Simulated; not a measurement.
## WS2 with phosphorus replacing S: Gradients around a point defect

Defect: phosphorus replacing S, cell charge -1, 54 atoms; a supercell of WS2 (space group P6_3/mmc) built from an entry of the Crystallography Open Database (COD), with the ions relaxed around the defect (PBE).

```
CELL_PARAMETERS angstrom
9.54000 0.00000 0.00000
-4.77000 8.26188 0.00000
0.00000 0.00000 12.50000
ATOMIC_POSITIONS crystal
W 0.11111 0.22222 0.25047
W 0.11119 0.55549 0.25022
W 0.11119 0.88903 0.25022
W 0.44430 0.22214 0.25022
W 0.44430 0.55549 0.25022
W 0.44444 0.88889 0.25018
W 0.77784 0.22214 0.25022
W 0.77778 0.55556 0.25010
W 0.77784 0.88903 0.25022
W 0.22157 0.11177 0.74984
W 0.22157 0.44313 0.74984
W 0.22198 0.77766 0.75029
W 0.55567 0.11135 0.75029
W 0.55608 0.44471 0.74974
W 0.55567 0.77766 0.75029
W 0.89020 0.11177 0.74984
W 0.88863 0.44471 0.74974
W 0.88863 0.77726 0.74974
P 0.11111 0.22222 0.61882
S 0.11132 0.55499 0.62454
S 0.11132 0.88967 0.62454
S 0.44367 0.22201 0.62454
S 0.44367 0.55499 0.62454
S 0.44444 0.88889 0.62507
S 0.77834 0.22201 0.62454
S 0.77778 0.55556 0.62413
S 0.77834 0.88967 0.62454
S 0.22214 0.11119 0.12465
S 0.22214 0.44428 0.12465
S 0.22217 0.77775 0.12462
S 0.55558 0.11116 0.12462
S 0.55544 0.44439 0.12464
S 0.55558 0.77775 0.12462
S 0.88906 0.11119 0.12465
S 0.88895 0.44439 0.12464
S 0.88895 0.77789 0.12464
S 0.11111 0.22222 0.87570
S 0.11017 0.55524 0.87530
S 0.11017 0.88826 0.87530
S 0.44508 0.22317 0.87530
S 0.44508 0.55524 0.87530
S 0.44444 0.88889 0.87541
S 0.77809 0.22317 0.87530
S 0.77778 0.55556 0.87532
S 0.77809 0.88826 0.87530
S 0.22214 0.11120 0.37614
S 0.22214 0.44427 0.37614
S 0.22226 0.77780 0.37579
S 0.55554 0.11107 0.37579
S 0.55560 0.44447 0.37576
S 0.55554 0.77780 0.37579
S 0.88906 0.11120 0.37614
S 0.88887 0.44447 0.37576
S 0.88887 0.77773 0.37576
```

Sites (sets of like atoms) are named by element and the number of their first atom in this list.

The defect sits at fractional position (0.1111, 0.2222, 0.6188).

All values are calculated (DFT, PBE, plane waves and PAW, scalar-relativistic, 420 eV cutoff, Γ-centred 3×3×2 k-points, Fermi–Dirac smearing 0.01 eV, cell charge -1), not measured.

Conventions: |V_zz| ≥ |V_yy| ≥ |V_xx|, η = (V_xx − V_yy)/V_zz, C_Q = eQV_zz/h.

Moments used: Q(33S) = -69.40 mb. A dash for C_Q marks nuclei without such a moment.

The last gradient column comes from a run on the pure host: its own cell of 6 atoms at the same lattice, PBE, 12×12×3 k-points, ions relaxed with PBE. Small differences can come from the two k-meshes.

Problem. List the sites by distance from the defect with their parameters.

Solution. The run is not spin-polarised.

```tsv
site	atoms alike	distance (Å)	V_zz (10²¹ V/m²)	η	C_Q (MHz)	V_zz (η) in the pure host
P	1	0.00	-5.42	0.00	–	S -4.57 (0.00)
W10	3	2.45	-20.1	0.01	–	-17.56 (0.00)
S20	6	3.17	-4.57	0.15	7.66	-4.57 (0.00)
S37	1	3.21	-4.42	0.00	7.42	-4.57 (0.00)
S46	3	3.55	-4.47	0.01	7.51	-4.57 (0.00)
W14	3	4.02	-16.63	0.12	–	-17.56 (0.00)
S38	6	4.52	-4.23	0.24	7.10	-4.57 (0.00)
W1	1	4.60	-17.92	0.00	–	-17.56 (0.00)
S50	3	4.77	-4.66	0.01	7.82	-4.57 (0.00)
W12	3	5.13	-16.98	0.14	–	-17.56 (0.00)
S24	2	5.51	-4.37	0.00	7.34	-4.57 (0.00)
W2	6	5.60	-17.56	0.00	–	-17.56 (0.00)
W8	1	7.18	-17.75	0.00	–	-17.56 (0.00)
S30	3	7.86	-4.63	0.00	7.77	-4.57 (0.00)
```

The nearest sites are listed, then the nearest (where missing) and the farthest of each element: 14 of 20 sites, with |V_zz| up to 17.61 on the others.

Against the pure host, among the host's own atoms, the gradient tensor moves most on W10 at 2.45 Å, by 7.68 along its most changed direction (V_zz from -17.56 to -20.1); on S30, the farthest listed (7.86 Å), it moves by 0.06.

The impurity has 3 W at 2.45 Å.

The defect repeats with the cell of 54 atoms, so it feels its images. W12, S24, W8 and S30 lie about as near to a second image as to the first, so V_zz and η there (zeros too) aren't those beside a lone defect. The relaxation keeps the site symmetry 3m of the start, so the impurity can move only along its axis; a start off the site could end lower. A uniform background compensates the cell's charge. Without spin–orbit coupling the gradients at and beside W can be off by some per cent, at some sites by more.

The relaxation (5 steps) took 5.9 min of wall time (23 min of CPU time) and 6.1 GiB at its peak, on 4 threads of Arm Neoverse V2 (aarch64; 8 cores open to the job, memory cap 8.0 GiB, no GPU), a shared host with a load of 0.5 a core.
